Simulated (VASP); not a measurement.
Rb2O:

```
Rb O
1.0
     0.00000    3.37000    3.37000
     3.37000    0.00000    3.37000
     3.37000    3.37000    0.00000
Rb O
2 1
Direct
  0.75000 0.75000 0.75000
  0.25000 0.25000 0.25000
  0.00000 0.00000 0.00000
```

```yaml
Program: VASP 6.6.1
Task: single point
Functional: PBE
Potentials_or_basis: VASP PAW PBE potentials, release 64 (Rb_sv, O)
Cutoff: 520 eV
k_mesh: 7 × 7 × 7
Occupations: fermi-dirac, width 0.05 eV
Spin: no spin polarisation
```

On this cell: pressure 1.6 GPa; largest force zero by symmetry; band gap on the k mesh 1.52 eV, indirect (least direct gap 2.17 eV).

The same run follows on a disturbed copy (atoms moved at random, drawn with an rms of 0.05 Å):

```
CELL_PARAMETERS angstrom
0.00000 3.37000 3.37000
3.37000 0.00000 3.37000
3.37000 3.37000 0.00000
ATOMIC_POSITIONS crystal
Rb 0.75073 0.75562 0.73687
Rb 0.24051 0.25481 0.25621
O 0.98060 0.00717 0.01459
```

Task: What changes?

Result: The energy moves by +4.0 meV/atom; pressure 1.7 GPa; largest force 0.231 eV/Å; band gap on the k mesh 1.51 eV, indirect (least direct gap 2.15 eV).

Forces on the atoms (eV/Å):
```
Rb   0.182  0.084 -0.116
Rb  -0.060 -0.052  0.032
O   -0.121 -0.032  0.084
```

Stress tensor (GPa, compression positive):
```
 1.70  0.04 -0.05
 0.04  1.67 -0.07
-0.05 -0.07  1.67
```

Caveats: an odd mesh through Γ misses points on the zone boundary, where band edges often lie.

Run times: of two timed runs behind this (PBE single point; inputs of 3 atoms), the shorter took 72 s of wall time and the longer 9.1 min, on one MPI rank of AMD EPYC 7R43 (Zen 3). Launch command: `mpirun -np 1 vasp_std > vasp.out`. The hosts were shared with other jobs.
